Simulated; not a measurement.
Theory: DFT PBE, scalar-relativistic, plane waves, PAW. Settings: cutoff 420 eV, Γ-centred meshes spaced at most about 0.3 Å⁻¹, and about 0.25 Å⁻¹ or finer for metals (2π included), Gaussian smearing. No spin polarisation.

These are static total energies at zero pressure.

Problem. Order these relaxed structures of HfB2 by energy, lowest first, with the energy over the lowest of them.
1.

```
CELL_PARAMETERS angstrom
-2.42913 2.42913 1.55731
2.42913 -2.42913 1.55731
2.42913 2.42913 -1.55731
ATOMIC_POSITIONS crystal
Hf 0.00000 0.00000 0.00000
B 0.25000 0.75000 0.50000
B 0.75000 0.25000 0.50000
```

2.

```
CELL_PARAMETERS angstrom
3.07887 0.00000 0.00000
0.00000 5.04988 0.00000
0.00000 0.00000 4.52671
ATOMIC_POSITIONS crystal
Hf 0.00000 0.00000 0.88105
Hf 0.50000 0.50000 0.11895
B 0.00000 0.81585 0.39975
B 0.00000 0.18415 0.39975
B 0.50000 0.31585 0.60025
B 0.50000 0.68415 0.60025
```

Solution. 2 (0 meV/atom), 1 (105 meV/atom). Forms: cell 2 Pmmn; cell 1 I4/mmm. Counting B atoms around Hf (those within 1.25 times the shortest such distance or 1.15 times the sum of covalent radii): cell 2 has Hf 8; cell 1 has Hf 8. Cell 2 holds B–B nets (shortest 1.86 Å); cell 1 holds B–B chains (shortest 1.56 Å). Both come from invented guesses. The lowest form computed isn't among them: it has the AlB2 type, space group P6/mmm (No. 191), 10.0 Å³/atom, is reached from a cell as deposited in COD and lies 0.86 eV/atom below the best shown.

Spin–orbit coupling, which can matter for Hf, is left out. Cells relaxed within their symmetry can be saddle points. Some types were kept out of the candidates beforehand, so the set may lack a known form.
